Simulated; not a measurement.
## OsSi (P2_13): zone-centre phonons and dielectric response

Perturbation theory with PBEsol in a PAW code on the PBEsol cell, ground state and force constants on a 4×4×4 mesh. The values are computed, spin-unpolarised, and not measurements.

The symmetry is P2_13 (No. 198, cubic); a = 4.743 Å in the conventional setting, 13.33 Å³ an atom. Around Si lie 7 Os at 2.38–2.74 Å; around Os lie 7 Si at 2.38–2.74 Å.

```xyz
8
Lattice="4.7426 0.0000 0.0000 0.0000 4.7426 0.0000 0.0000 0.0000 4.7426" Properties=species:S:1:pos:R:3 pbc="T T T"
Si    0.7746    1.5967    3.1459
Si    1.5967    3.1459    0.7746
Si    3.1459    0.7746    1.5967
Si    3.9680    3.9680    3.9680
Os    4.1451    2.9687    1.7738
Os    2.9687    1.7738    4.1451
Os    1.7738    4.1451    2.9687
Os    0.5975    0.5975    0.5975
```

Optical modes without the longitudinal term:
```tsv
ω (cm⁻¹)	degeneracy	IR intensity, summed over the level ((D/Å)²/amu)
120	1	0.00
128	2	0.00
154	3	2.54
209	3	0.13
302	3	126.87
304	2	0.00
332	3	19.95
442	1	0.00
474	3	62.13
```

All optical modes at Γ are real, from 120 to 474 cm⁻¹ without the longitudinal term; this says nothing of other wave vectors. With the long-range field the highest mode reaches 497 cm⁻¹. The program warns that the force constants, and all that is formed from them, aren't settled on this k mesh. Of the real levels 5 are infrared active, the strongest at 302 cm⁻¹.

The electronic dielectric tensor ε∞ is 25.33 in all directions. With the ions relaxed, ε⁰ is 38.4 in all directions. Born charges, averaged over directions: Si +4.31, Os -4.31 e.

For comparison, on the r2SCAN cell the mean ε∞ is 21.04 with r2SCAN (ground state on 4×4×4; least gap 0.62 eV), 24.03 with PBE.

Spin-orbit coupling is left out, which matters wherever the heavy atoms make up the band edges.

Timing: 8 timed runs behind this took 10 to 80 s of wall time each (median 27 s), on 2 threads of AMD EPYC 7R13 (Zen 3). Of these: PBE band structure (8 atoms), 10 s; r2SCAN single point (8 atoms), 11 s; PBE relaxation (8 atoms), 18 s; PBEsol relaxation (8 atoms), 19 s; r2SCAN relaxation (8 atoms), 38 s; PBEsol phonon run, 50 s. Launch command: `dft run input.yaml --threads 2 --pin off --max-ram 18432MiB --backend cpu --events-out ev --progress --plain --runs-dir out`. The times give a sense of scale, and aren't a controlled comparison. The hosts were shared, and the program was a development build.
